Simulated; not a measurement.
Theory: DFT, PBE, PAW with the program's default frozen-core files, scalar-relativistic.

Each compound is held at the geometry listed; prototypes and MP cells needn't be known phases (conventional cell, sites, settings):

AgI: Fm-3m, a = 6.07 Å, b = 6.07 Å, c = 6.07 Å, α = 90.00°, β = 90.00°, γ = 90.00°; Ag 4a (0.000 0.000 0.000), I 4b (0.500 0.000 0.000); COD 1509386, reported; 8×8×8 k mesh, smearing 0.02 eV, no spin
AgCl: Fm-3m, a = 5.55 Å, b = 5.55 Å, c = 5.55 Å, α = 90.00°, β = 90.00°, γ = 90.00°; Ag 4b (0.500 0.000 0.000), Cl 4a (0.000 0.000 0.000); COD 9011666, reported; 9×9×9 k mesh, smearing 0.01 eV, no spin
AgBr: Fm-3m, a = 5.77 Å, b = 5.77 Å, c = 5.77 Å, α = 90.00°, β = 90.00°, γ = 90.00°; Ag 4b (0.500 0.000 0.000), Br 4a (0.000 0.000 0.000); COD 9011682, reported; 7×7×7 k mesh, smearing 0.02 eV, no spin
AgF: Fm-3m, a = 4.92 Å, b = 4.92 Å, c = 4.92 Å, α = 90.00°, β = 90.00°, γ = 90.00°; Ag 4a (0.000 0.000 0.000), F 4b (0.500 0.000 0.000); COD 1010042, reported, may be off; 11×11×11 k mesh, smearing 0.02 eV, no spin

Semilocal functionals give too small gaps and can close them; gaps under 0.4 eV may also close off the mesh.

Spin–orbit coupling is left out, though it moves levels of the heavy atoms by tenths of an eV or more.

The table gives the Bader charge on Ag.

```csv
compound,charge,gap
AgI (Fm-3m),+0.33 e,0.60 eV
AgCl (Fm-3m),+0.58 e,0.91 eV
AgBr (Fm-3m),+0.47 e,0.68 eV
AgF (Fm-3m),+0.72 e,none
```

Cost: 4 timed runs behind this (inputs of 2 atoms) took 9.3 to 12 s of wall time each, on one thread of Arm Neoverse V1 or Arm Neoverse V2 (where recorded). Some hosts were shared with other jobs. The program was a development build.
